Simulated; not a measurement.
WC, settings compared

input.yaml:

```yaml
crystal:
  lattice:
    - [1.441506, 2.496759, 0.0]
    - [-1.441506, 2.496759, 0.0]
    - [0.0, 0.0, 2.814379]
  atoms:
    - { symbol: W, position: [0.0, 0.0, 0.0] }
    - { symbol: C, position: [0.6667, 0.6666, 0.5] }
  symmetry: { tolerance: 0.0003 }
kpoints:
  mp_grid: { grid: [7, 7, 6], shift: [0, 0, 0] }
magnetization:
  spin_polarized: false
scf:
  occupations: { method: fermi_dirac }
hamiltonian:
  pseudopotentials: { kind: paw }
  xc: pbe
basis:
  ecutwfc: 420
output:
  forces: true
  stress: true
  eigenvalues: true
```

Launch command:

```bash
dft run input.yaml --threads 1 --pin off --max-ram 2560MiB --backend cpu --events-out ev --progress --plain --runs-dir out
```

Origin of the cell: a database entry, scaled a little.

The smearing width isn't typed, so it takes its default of 0.1 eV.

Output of this run (shortened):

```
SCF iter   1: F=—  HF=-10636.013438 eV  Δρ=7.17e-3  dr2=2.42e-3
SCF iter   2: F=—  HF=-10636.015987 eV  Δρ=4.19e-3  dr2=9.16e-4
SCF iter   3: F=—  HF=-10636.017027 eV  Δρ=3.99e-4  dr2=2.39e-5
SCF iter   4: F=—  HF=-10636.017017 eV  Δρ=1.38e-4  dr2=1.69e-6
SCF iter   5: F=-10636.017017 eV  HF=-10636.017017 eV  Δρ=2.44e-5  dr2=9.33e-8
SCF iter   6: F=-10636.017017 eV  HF=-10636.017017 eV  Δρ=5.03e-6  dr2=4.49e-9
SCF 1 converged in 6 iterations: F = -10636.017017 eV  dr2 = 4.49e-9
SCF converged after 6 iterations
Free energy (F): -10636.017017 eV
Harris-Foulkes:  -10636.017017 eV  (|F-HF|=2.99e-9)
Internal energy: -10636.003510 eV  (E = F + TS)
E sigma→0 (E₀):  -10636.010263 eV
Entropy (-TS):   -0.013508 eV (-6.754 meV/atom)
Fermi energy:    21.250313 eV
--- Per-component energies (eV) ---
  E_band       = -48.716386
  E_kinetic    = 544.324884
  E_local      = -647.142714  (includes V_loc(G=0)·N_el)
  E_nonlocal   = 25.625459
  E_hartree    = 230.581320
  E_xc         = -317.301080
  E_vxc        = -301.423523  (∫ρ·V_xc dr)
  E_paw        = -8661.340135  (= ΣΔE_a)
  E_vpaw       = -131.261574  (= ΣTr[D̂ρ^β])
  E_aug_tail   = -0.000050  (compensation charges beyond the density's cutoff)
  E_ewald      = -1810.751192
  E_smearing   = -0.013508  (= −TS)
  Σ components = -10636.017017   (vs F -10636.017017, Δ=0.00e0)
--- Forces (eV/Å), atoms counted from 1 ---
  atom   1  W      0.000000    -0.000000     0.000000
  atom   2  C      0.000000    -0.000000     0.000000
  max |Σ_I F_I| component: 4.86e-17 eV/Å
--- Stress (GPa, compression-positive) ---
       16.525104      -0.000000       0.000000
        0.000000      16.525104       0.000000
        0.000000       0.000000      16.212738
  P = ⅓ Tr σ = 16.4210 GPa (164.210 kbar)
```

The same input was run again with these changes:

1. `scf.convergence.dr2_threshold` default → 1.0e-09
2. `scf.occupations.method` fermi_dirac → tetrahedron_uncorrected
3. `scf.algorithm` default → density_mixing
4. `scf.occupations` { method: fermi_dirac } → { method: methfessel_paxton, width: 5.0 }; `scf.max_iter` default → 80

| run | end | SCF iterations | P (GPa) | max force component (eV/Å) | gap on mesh (eV) | moment (μB) | ΔE(σ→0) (meV/atom) |
| --- | --- | --- | --- | --- | --- | --- | --- |
| base | converged | 6 | 16.42 | 0.000 | none | – | 0 |
| 1 | converged | 7 | 16.42 | 0.000 | none | – | 0.00 |
| 2 | converged | 6 | 16.59 | 0.000 | none | – | 7.78 |
| 3 | converged | 6 | 16.42 | 0.000 | none | – | 0.00 |
| 4 | converged | 6 | 17.63 | 0.000 | – | – | 339.94 |

Energies are compared only where functional, datasets, charge and starting cell are the same.

Not properties of the system: run 4 (a smearing of electronvolts).

Caveats of the base run: no moments, though an odd count or open d shells may carry them; no spin-orbit coupling, though heavy elements are present; the k mesh is coarse if the cell is a metal.

Run 4: wide smearing.

Time of the base run: 1.1 s on 1 thread of Arm Neoverse V1, with other jobs on the host, peak memory 0.25 GiB, from the program's own first density.
